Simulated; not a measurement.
# SnS: a two-dimensional strain map

This session takes SnS and sets out to strain the cell in the xy plane and along z independently.

The COD cell was measured well above room temperature, so it is larger than a cold one.

Computed with an electronic-structure code (DFT PBEsol, scalar-relativistic, plane waves, PAW, unless a step's input says otherwise).

## 1. The structure to begin with

It takes space group Cmcm (No. 63, orthorhombic). Conventional cell: a = 4.148 Å, b = 11.480 Å, c = 4.177 Å, α = 90.00°, β = 90.00°, γ = 90.00°. Sn (site symmetry m2m) is surrounded by 5 S at 2.63 to 2.96 Å. Around S (site symmetry m2m) lie 5 Sn at 2.63 to 2.96 Å.

As a file:

```
Sn S
1.0
     2.07400   -5.74000    0.00000
     2.07400    5.74000    0.00000
     0.00000    0.00000    4.17700
Sn S
2 2
Direct
  0.88000 0.12000 0.25000
  0.12000 0.88000 0.75000
  0.65100 0.34900 0.25000
  0.34900 0.65100 0.75000
```

The cell is taken as given, not relaxed at this level.

## 2. Zero of energy

Reference values: F = -13671.1283 eV; pressure -4.31 GPa; largest force 0.488 eV/Å; gap on the mesh 0.69 eV. It was computed beforehand with the settings of the runs below.

## 3. The scan: a two-dimensional strain map

The cell is strained by p along both x and y and by q along z, with fractional coordinates fixed.

## 4. At p = -0.030, q = -0.030

input.yaml reads:

```yaml
crystal:
  lattice:
    - [2.01178, -5.5678, 0.0]
    - [2.01178, 5.5678, 0.0]
    - [0.0, 0.0, 4.05169]
  atoms:
    - { symbol: Sn, position: [0.88, 0.12, 0.25] }
    - { symbol: Sn, position: [0.12, 0.88, 0.75] }
    - { symbol: S, position: [0.651, 0.349, 0.25] }
    - { symbol: S, position: [0.349, 0.651, 0.75] }
basis:
  ecutwfc: 420
kpoints:
  mp_grid: { grid: [8, 8, 8] }
hamiltonian:
  xc: pbesol
scf:
  occupations: { method: gaussian, width: 0.05 }
output:
  forces: true
  stress: true
  eigenvalues: true
```

On the command line:

```bash
$ dft run input.yaml --threads 1 --pin off --max-ram 2560MiB --backend cpu --events-out ev --progress --plain --runs-dir out
```

The log of the run, shortened:

```text
Warning: RAYON_NUM_THREADS=1 ignored (pool sized by the plan → 1); use --threads N
[...]
Pseudopotentials: kind: paw
Pseudopotential: Sn, paw, valence charge 14, recommended cutoff 420 eV (normal), Sn.paw
Pseudopotential: S, paw, valence charge 6, recommended cutoff 420 eV (normal), S.paw
Functional definition: PBEsol
[...]
Crystal: 4 atoms, lattice volume = 90.767 Å³
Basis set: ecut = 420 eV, 1765 PW (Γ), exchange–correlation on 80×80×60 points (8 copies of the dense FFT grid, shifted against one another)
Bands: 24, of which v1, the nominal top of the filled ones, is band 20 counted from 1 (19 counted from 0)
Symmetry: 8 space group operations
Space group: Cmcm (ITA 63), of the structure as read, at distance tolerance 4.5e-5 Å
[...]
SCF converged after 6 iterations
Free energy (F): -13671.233003 eV
[...]
E sigma→0 (E₀):  -13671.233003 eV
Fermi energy:    9.316061 eV
[...]
--- Forces (eV/Å), atoms counted from 1 ---
  atom   1  Sn     0.00000000    -0.02960026     0.00000000
  atom   2  Sn    -0.00000000     0.02960026     0.00000000
  atom   3  S     -0.00000000     0.27429629     0.00000000
  atom   4  S      0.00000000    -0.27429629     0.00000000
[...]
--- Stress (GPa, compression-positive) ---
        0.026555      -0.000000       0.000000
       -0.000000       2.661897       0.000000
        0.000000       0.000000      -0.056407
  P = ⅓ Tr σ = 0.8773 GPa (8.773 kbar)
--- Band table (eV; the first three rows and the last of 105) ---
[... band rows left out ...]
[...]
```

Wall time 24 s (1 thread of Intel Xeon at 2.50GHz (Skylake/Cascade Lake), shared host); peak memory 0.49 GiB.

## 5. At p = -0.030, q = 0.000

input.yaml: that of step 4 with these lines changed.

```diff
@@ -4,3 +4,3 @@
     - [2.01178, 5.5678, 0.0]
-    - [0.0, 0.0, 4.05169]
+    - [0.0, 0.0, 4.177]
   atoms:
```

On the command line:

```bash
$ dft run input.yaml --threads 1 --pin off --max-ram 2560MiB --backend cpu --events-out ev --progress --plain --runs-dir out
```

The log of the run, shortened:

```text
Warning: RAYON_NUM_THREADS=1 ignored (pool sized by the plan → 1); use --threads N
[...]
[... 4 set-up lines as earlier in the session ...]
[...]
Crystal: 4 atoms, lattice volume = 93.575 Å³
[...]
  atom   1  Sn     0.00000000     0.05783650     0.00000000
  atom   2  Sn    -0.00000000    -0.05783650     0.00000000
  atom   3  S     -0.00000000     0.26275734     0.00000000
  atom   4  S      0.00000000    -0.26275734     0.00000000
[...]
--- Stress (GPa, compression-positive) ---
       -1.519260      -0.000000       0.000000
       -0.000000       1.724595      -0.000000
        0.000000      -0.000000      -3.041018
  P = ⅓ Tr σ = -0.9452 GPa (-9.452 kbar)
--- Band table (eV; the first three rows and the last of 105) ---
[... band rows left out ...]
[...]
```

Wall time 24 s (1 thread of Intel Xeon at 2.50GHz (Skylake/Cascade Lake), shared host); peak memory 0.5 GiB.

## 6. Variant: preconditioner none

input.yaml: that of step 5 with these lines changed.

```diff
@@ -18,5 +18,6 @@
   occupations: { method: gaussian, width: 0.05 }
+  mixing: { preconditioner: none }
 output:
   forces: true
+  eigenvalues: true
   stress: true
-  eigenvalues: true
```

On the command line:

```bash
$ dft run input.yaml --threads 1 --pin off --max-ram 2560MiB --backend cpu --events-out ev --progress --plain --runs-dir out
```

The log of the run, shortened:

```text
Warning: RAYON_NUM_THREADS=1 ignored (pool sized by the plan → 1); use --threads N
[...]
[... 4 set-up lines as earlier in the session ...]
[...]
Crystal: 4 atoms, lattice volume = 93.575 Å³
[...]
  atom   1  Sn     0.00000000     0.05788055     0.00000000
  atom   2  Sn    -0.00000000    -0.05788055     0.00000000
  atom   3  S     -0.00000000     0.26274339     0.00000000
  atom   4  S      0.00000000    -0.26274339     0.00000000
[...]
--- Stress (GPa, compression-positive) ---
       -1.519239      -0.000000       0.000000
       -0.000000       1.724536      -0.000000
        0.000000      -0.000000      -3.041020
  P = ⅓ Tr σ = -0.9452 GPa (-9.452 kbar)
--- Band table (eV; the first three rows and the last of 105) ---
[... band rows left out ...]
[...]
```

Run time: 31 s. Hardware: 1 thread of Intel Xeon at 2.50GHz (Skylake/Cascade Lake), shared host; peak memory 0.49 GiB.

```
    run     ending  energy change  pressure (GPa)  gap (eV)  force (eV/Å)  cycles  time
 step 5  converged              0            -0.9      0.75          0.26       6  24 s
variant  converged   0.0 meV/atom            -0.9      0.75          0.26       7  31 s
```

With the changed mixing the energy agrees within 0.5 meV/atom. Cost: 7 SCF cycles against 6.

## 7. Point p = -0.030, q = 0.030

input.yaml: that of step 5 with these lines changed.

```diff
@@ -4,3 +4,3 @@
     - [2.01178, 5.5678, 0.0]
-    - [0.0, 0.0, 4.177]
+    - [0.0, 0.0, 4.30231]
   atoms:
@@ -22 +22,5 @@
   eigenvalues: true
+  write_density: true
+  write_potential: true
+  elf: true
+  volumetric_format: npy
```

On the command line:

```bash
$ dft run input.yaml --threads 1 --pin off --max-ram 2560MiB --backend cpu --events-out ev --progress --plain --runs-dir out
```

The log of the run:

```text
Warning: RAYON_NUM_THREADS=1 ignored (pool sized by the plan → 1); use --threads N
Engine: dft, x86_64-unknown-linux-gnu
[... 4 set-up lines as earlier in the session ...]
  exchange = pbesol_x
  correlation = pbesol_c
Crystal: 4 atoms, lattice volume = 96.382 Å³
Basis set: ecut = 420 eV, 1891 PW (Γ), exchange–correlation on 80×80×60 points (8 copies of the dense FFT grid, shifted against one another)
Bands: 24, of which v1, the nominal top of the filled ones, is band 20 counted from 1 (19 counted from 0)
[... 1 set-up line as earlier in the session ...]
Space group: Cmcm (ITA 63), of the structure as read, at distance tolerance 4.6e-5 Å
k-points: 105 of 512
Non-local potential: Sn, projectors of the file, l = 0: 2, l = 1: 2, l = 2: 2, l = 3: 2
Non-local potential: S, projectors of the file, l = 0: 2, l = 1: 2, l = 2: 2
PAW form: soft (Blöchl's): semilocal exchange-correlation on the pseudo side does not see the compensation charge
PAW frozen core: Sn, regenerated for the run's functional, and the local potential with it (the file was generated under x = pbe(κ = 0.804, μ = 0.2195149727645171), c = pbe(β = 0.06672455060314922))
PAW frozen core: S, regenerated for the run's functional, and the local potential with it (the file was generated under x = pbe(κ = 0.804, μ = 0.2195149727645171), c = pbe(β = 0.06672455060314922))
PAW one-centre angular grid: Sn, 590 points (default); XC on 64 Gauss nodes
PAW one-centre angular grid: S, 110 points (default); XC on 64 Gauss nodes
Initial density: superposition of atomic densities (neutral atoms: chi_scale 0, normalization atom), corrected by the library's trained network
Initial wavefunctions: pseudopotential atomic-orbital guess
Functional: x = pbesol(κ = 0.804, μ = 0.12345679012345678), c = pbesol(β = 0.046)
SCF iter   1: F=—  HF=-13671.143115 eV  |F-HF|=—  |Δ(HF+E_count)|=         —  Δρ=5.01e-3  dr2=4.35e-2  ethr=1.77e-3  ⟨swp⟩=6.6  Hψ=12315  notcnv=0
preconditioner: auto → Resta (q_TF=auto, 2.356 Å⁻¹)  ε∞=3.2  [insulator: Δε(μ)=0.838 eV  Ē_g=15.985 eV  σ=0.050 eV  W_gap=1.00  n_scr=26 (ndim 8)  ℏωp=23.9 eV  f_vac=0.000  D(μ)=0.00/eV (n_scr^D=0)  ε∞_Penn≈3.2]
SCF iter   2: F=—  HF=-13671.129944 eV  |F-HF|=—  |Δ(HF+E_count)|=   1.32e-2  Δρ=1.53e-3  dr2=2.35e-3  ethr=1.09e-4  ⟨swp⟩=2.0  Hψ=4187  notcnv=0
SCF iter   3: F=—  HF=-13671.129475 eV  |F-HF|=—  |Δ(HF+E_count)|=   4.68e-4  Δρ=5.84e-4  dr2=2.73e-4  ethr=5.87e-6  ⟨swp⟩=2.6  Hψ=4393  notcnv=0
SCF iter   4: F=—  HF=-13671.129517 eV  |F-HF|=—  |Δ(HF+E_count)|=   4.16e-5  Δρ=1.83e-4  dr2=3.13e-5  ethr=6.81e-7  ⟨swp⟩=1.2  Hψ=2549  notcnv=0
SCF iter   5: F=—  HF=-13671.129514 eV  |F-HF|=—  |Δ(HF+E_count)|=   3.24e-6  Δρ=2.44e-5  dr2=5.14e-7  ethr=7.81e-8  ⟨swp⟩=2.7  Hψ=4147  notcnv=0
SCF iter   6: F=-13671.129514 eV  HF=-13671.129514 eV  |F-HF|=7.32e-9  |Δ(HF+E_count)|=   3.15e-7  Δρ=4.94e-6  dr2=3.60e-8  ethr=2.50e-10  ⟨swp⟩=10.4  Hψ=18921  notcnv=0
SCF 1 converged in 6 iterations: F = -13671.129514 eV  dr2 = 3.60e-8
SCF converged after 6 iterations
Free energy (F): -13671.129514 eV
Harris-Foulkes:  -13671.129514 eV  (|F-HF|=7.32e-9)
Internal energy: -13671.129514 eV  (E = F + TS)
E sigma→0 (E₀):  -13671.129514 eV
Fermi energy:    8.385242 eV
--- Per-component energies (eV) ---
  E_band       = -203.892835
  E_kinetic    = 582.306208
  E_local      = -2122.483715  (includes V_loc(G=0)·N_el)
  E_nonlocal   = -4.480908
  E_hartree    = 1209.442664
  E_xc         = -951.205322
  E_vxc        = -368.495770  (∫ρ·V_xc dr)
  E_paw        = -9292.596403  (= ΣΔE_a)
  E_vpaw       = -709.627354  (= ΣTr[D̂ρ^β])
  E_aug_tail   = 0.000002  (compensation charges beyond the density's cutoff)
  E_ewald      = -3092.805617
  E_core_change = 0.693578  (= ΣΔE_core)
  E_smearing   = -0.000000  (= −TS)
  E_closure    = 0.000000  (closes the sum)
  Σ components = -13671.129514   (vs F -13671.129514, Δ=0.00e0)
--- Forces (eV/Å), atoms counted from 1 ---
  atom   1  Sn     0.00000000     0.14195668     0.00000000
  atom   2  Sn    -0.00000000    -0.14195668    -0.00000000
  atom   3  S     -0.00000000     0.25189981    -0.00000000
  atom   4  S      0.00000000    -0.25189981     0.00000000
  max |Σ_I F_I| component: 0.00e0 eV/Å
--- Stress (GPa, compression-positive) ---
       -2.697143      -0.000000       0.000000
       -0.000000       0.857566      -0.000000
        0.000000      -0.000000      -5.497829
  P = ⅓ Tr σ = -2.4458 GPa (-24.458 kbar)
--- Band table (eV; the first three rows and the last of 105) ---
  k-point 0: bands = ["-13.0981", "-13.0889", "-13.0702", "-13.0641", "-13.0606", "-13.0572", "-13.0167", "-13.0124", "-13.0100", "-12.9605", "-5.4912", "-3.5845", "2.0902", "2.5292", "3.5773", "4.1934", "5.2575", "6.1626", "6.2642", "7.3338", "11.9179", "11.9245", "12.3897", "12.4065"]
  k-point 1: bands = ["-13.0970", "-13.0873", "-13.0715", "-13.0660", "-13.0635", "-13.0491", "-13.0156", "-13.0133", "-13.0095", "-12.9642", "-5.4089", "-3.6150", "1.7432", "2.5136", "3.3775", "4.5578", "5.3558", "6.2367", "6.5318", "7.2172", "11.5372", "11.6481", "12.3237", "12.4445"]
  k-point 2: bands = ["-13.0944", "-13.0858", "-13.0745", "-13.0704", "-13.0591", "-13.0363", "-13.0166", "-13.0130", "-13.0085", "-12.9742", "-5.1711", "-3.7357", "1.2201", "2.1767", "3.3494", "5.0296", "5.6344", "6.4152", "7.0562", "7.0909", "10.7845", "10.8636", "11.0986", "12.0060"]
  k-point 104: bands = ["-13.0891", "-13.0891", "-13.0733", "-13.0733", "-13.0430", "-13.0430", "-13.0125", "-13.0125", "-12.9937", "-12.9937", "-4.2983", "-4.2983", "0.3182", "0.3182", "6.2492", "6.2492", "6.3848", "6.3848", "7.1705", "7.1705", "10.2899", "10.2899", "10.9723", "10.9723"]
```

Run time: 33 s. Hardware: 1 thread of Intel Xeon at 2.50GHz (Skylake/Cascade Lake), shared host; peak memory 0.49 GiB.

The maps below are laid out on this run's own conventional cell (a, b, c = 4.024, 11.136, 4.302 Å).

Density in a lattice plane of the grid's cell (edges 11.14 and 4.30 Å, at 0.000 of the third edge), which holds Sn and S.

Ten even steps from '0' (0.03 e/Å³) to '9' (15.28 e/Å³):
```
000000000000000000001210
000000000000000000003940
000000000000000000001210
000000000000000000000000
001210000000000000000000
004930000000000000000000
001210000000000000000000
000000000000000000000000
```
Columns run along the first of these edges and rows up along the second, over one cell in 24 and 8 even steps from the bottom left corner. Atoms in the plane (fractional): Sn at (0.12, 0.25), Sn at (0.88, 0.75), S at (0.35, 0.25), S at (0.65, 0.75).

ELF in the same plane.

Ten even steps from '0' (0.00) to '9' (0.86):
```
511100012210069989733125
610000000000189209831004
511100012210069989733125
243321378972027987312334
552133798996001221000111
640013890298100000000001
552133798996001221000111
243321378972027987312334
```
Columns run along the first of these edges and rows up along the second, over one cell in 24 and 8 even steps from the bottom left corner. Atoms in the plane (fractional): Sn at (0.12, 0.25), Sn at (0.88, 0.75), S at (0.35, 0.25), S at (0.65, 0.75).

Both are smooth fields of the valence electrons: close to the nuclei they are not physical.

Maxima of ELF outside the ion cores: 0.88 in the shell around S, 0.8 Å from S; 0.53 beside Sn, off the lines to its neighbours, 1.3 Å from Sn.

## 8. Changed: ecutrho_ratio 9, occupations.method fermi_dirac, occupations.width 0.15

input.yaml: that of step 7 with these lines changed.

```diff
@@ -12,2 +12,3 @@
   ecutwfc: 420
+  ecutrho_ratio: 9
 kpoints:
@@ -17,10 +18,6 @@
 scf:
-  occupations: { method: gaussian, width: 0.05 }
+  occupations: { method: fermi_dirac, width: 0.15 }
 output:
   forces: true
+  eigenvalues: true
   stress: true
-  eigenvalues: true
-  write_density: true
-  write_potential: true
-  elf: true
-  volumetric_format: npy
```

On the command line:

```bash
$ dft run input.yaml --threads 1 --pin off --max-ram 2560MiB --backend cpu --events-out ev --progress --plain --runs-dir out
```

The log of the run, shortened:

```text
Warning: RAYON_NUM_THREADS=1 ignored (pool sized by the plan → 1); use --threads N
band count auto-derived: 25 (N_el = 40.0; filled up to band 20; 24 by the electrons, moments and atoms)
[...]
[... 4 set-up lines as earlier in the session ...]
[...]
Crystal: 4 atoms, lattice volume = 96.382 Å³
[...]
  atom   1  Sn     0.00000000     0.14067060     0.00000000
  atom   2  Sn    -0.00000000    -0.14067060    -0.00000000
  atom   3  S     -0.00000000     0.25515151    -0.00000000
  atom   4  S      0.00000000    -0.25515151     0.00000000
[...]
--- Stress (GPa, compression-positive) ---
       -2.734293      -0.000000       0.000000
       -0.000000       0.865759      -0.000000
        0.000000      -0.000000      -5.485380
  P = ⅓ Tr σ = -2.4513 GPa (-24.513 kbar)
--- Band table (eV; the first three rows and the last of 105) ---
[... band rows left out ...]
[...]
```

Wall time 27 s (1 thread of Intel Xeon at 2.50GHz (Skylake/Cascade Lake), shared host); peak memory 0.62 GiB.

```
    run     ending        energy change  pressure (GPa)  gap (eV)  force (eV/Å)  cycles  time
 step 7  converged                    0            -2.4      0.87          0.25       6  33 s
variant  converged  +0.7 meV/atom (σ→0)            -2.5      0.87          0.26       6  27 s
```

Changing the numerical grids and smearing moves the energy by +0.7 meV/atom (σ→0 values).

## 9. At p = 0.000, q = -0.030

input.yaml: that of step 7 with these lines changed.

```diff
@@ -2,5 +2,5 @@
   lattice:
-    - [2.01178, -5.5678, 0.0]
-    - [2.01178, 5.5678, 0.0]
-    - [0.0, 0.0, 4.30231]
+    - [2.074, -5.74, 0.0]
+    - [2.074, 5.74, 0.0]
+    - [0.0, 0.0, 4.05169]
   atoms:
@@ -22,5 +22 @@
   eigenvalues: true
-  write_density: true
-  write_potential: true
-  elf: true
-  volumetric_format: npy
```

On the command line:

```bash
$ dft run input.yaml --threads 1 --pin off --max-ram 2560MiB --backend cpu --events-out ev --progress --plain --runs-dir out
```

The log of the run, shortened:

```text
[...]
SCF converged after 6 iterations
Free energy (F): -13671.195518 eV
[...]
E sigma→0 (E₀):  -13671.195518 eV
Entropy (-TS):   -0.000000 eV (-0.000 meV/atom)
Fermi energy:    8.387327 eV
[...]
--- Forces (eV/Å), atoms counted from 1 ---
  atom   1  Sn     0.00000000     0.40530748     0.00000000
  atom   2  Sn     0.00000000    -0.40530748     0.00000000
  atom   3  S      0.00000000    -0.08362232     0.00000000
  atom   4  S      0.00000000     0.08362232     0.00000000
[...]
--- Stress (GPa, compression-positive) ---
       -3.723707       0.000000       0.000000
        0.000000      -2.675590       0.000000
        0.000000       0.000000      -2.320543
  P = ⅓ Tr σ = -2.9066 GPa (-29.066 kbar)
--- Band table (eV; the first three rows and the last of 105) ---
[... band rows left out ...]
[...]
```

Wall time 23 s (1 thread of Intel Xeon at 2.50GHz (Skylake/Cascade Lake), shared host); peak memory 0.52 GiB.

## 10. Changing settings: ecutwfc 58.8 Ry, mp_grid.grid [6, 6, 6], occupations.method methfessel_paxton

input.yaml: that of step 9 with these lines changed.

```diff
@@ -11,5 +11,5 @@
 basis:
-  ecutwfc: 420
+  ecutwfc: "58.8 Ry"
 kpoints:
-  mp_grid: { grid: [8, 8, 8] }
+  mp_grid: { grid: [6, 6, 6] }
 hamiltonian:
@@ -17,6 +17,6 @@
 scf:
-  occupations: { method: gaussian, width: 0.05 }
+  occupations: { method: methfessel_paxton, width: 0.05 }
 output:
   forces: true
+  eigenvalues: true
   stress: true
-  eigenvalues: true
```

On the command line:

```bash
$ dft run input.yaml --threads 1 --pin off --max-ram 2560MiB --backend cpu --events-out ev --progress --plain --runs-dir out
```

The log of the run, shortened:

```text
Warning: RAYON_NUM_THREADS=1 ignored (pool sized by the plan → 1); use --threads N
[...]
[... 4 set-up lines as earlier in the session ...]
[...]
Crystal: 4 atoms, lattice volume = 96.469 Å³
[...]
  atom   1  Sn     0.00000000     0.41147305     0.00000000
  atom   2  Sn     0.00000000    -0.41147305     0.00000000
  atom   3  S      0.00000000    -0.08628538     0.00000000
  atom   4  S      0.00000000     0.08628538     0.00000000
[...]
--- Stress (GPa, compression-positive) ---
       -3.732779       0.000000       0.000000
        0.000000      -2.666925       0.000000
        0.000000       0.000000      -2.311677
  P = ⅓ Tr σ = -2.9038 GPa (-29.038 kbar)
--- Band table (eV; the first three rows and the last of 52) ---
[... band rows left out ...]
[...]
```

Wall time 35 s (1 thread of Intel Xeon at 2.50GHz (Skylake/Cascade Lake), shared host); peak memory 0.62 GiB.

```
    run     ending        energy change  pressure (GPa)  gap (eV)  force (eV/Å)  cycles  time
 step 9  converged                    0            -2.9      0.30          0.41       6  23 s
variant  converged  -0.3 meV/atom (σ→0)            -2.9      0.36          0.41       6  35 s
```

Changing the cutoff, k-point mesh and smearing moves the energy by -0.3 meV/atom (σ→0 values), and the gap on the mesh goes from 0.30 to 0.36 eV. More than one kind of setting changed, and this run alone doesn't tell their shares apart. A gap read on a mesh depends on which points the mesh holds, and a coarse mesh shifts the density too. Cost: 35 s against 23 s.

## 11. p = 0.000, q = 0.030

input.yaml: that of step 9 with these lines changed.

```diff
@@ -4,3 +4,3 @@
     - [2.074, 5.74, 0.0]
-    - [0.0, 0.0, 4.05169]
+    - [0.0, 0.0, 4.30231]
   atoms:
```

On the command line:

```bash
$ dft run input.yaml --threads 1 --pin off --max-ram 2560MiB --backend cpu --events-out ev --progress --plain --runs-dir out
```

The log of the run, shortened:

```text
[...]
SCF converged after 6 iterations
Free energy (F): -13671.018554 eV
[...]
E sigma→0 (E₀):  -13671.018554 eV
Fermi energy:    7.561428 eV
[...]
--- Forces (eV/Å), atoms counted from 1 ---
  atom   1  Sn     0.00000000     0.56644119     0.00000000
  atom   2  Sn     0.00000000    -0.56644119     0.00000000
  atom   3  S      0.00000000    -0.10637968     0.00000000
  atom   4  S      0.00000000     0.10637968     0.00000000
[...]
--- Stress (GPa, compression-positive) ---
       -5.532137       0.000000       0.000000
        0.000000      -3.933615       0.000000
        0.000000       0.000000      -6.887720
  P = ⅓ Tr σ = -5.4512 GPa (-54.512 kbar)
--- Band table (eV; the first three rows and the last of 105) ---
[... band rows left out ...]
[...]
```

Wall time 21 s (1 thread of Intel Xeon at 2.50GHz (Skylake/Cascade Lake), shared host); peak memory 0.52 GiB.

(Part 1 of 2 ends here.)
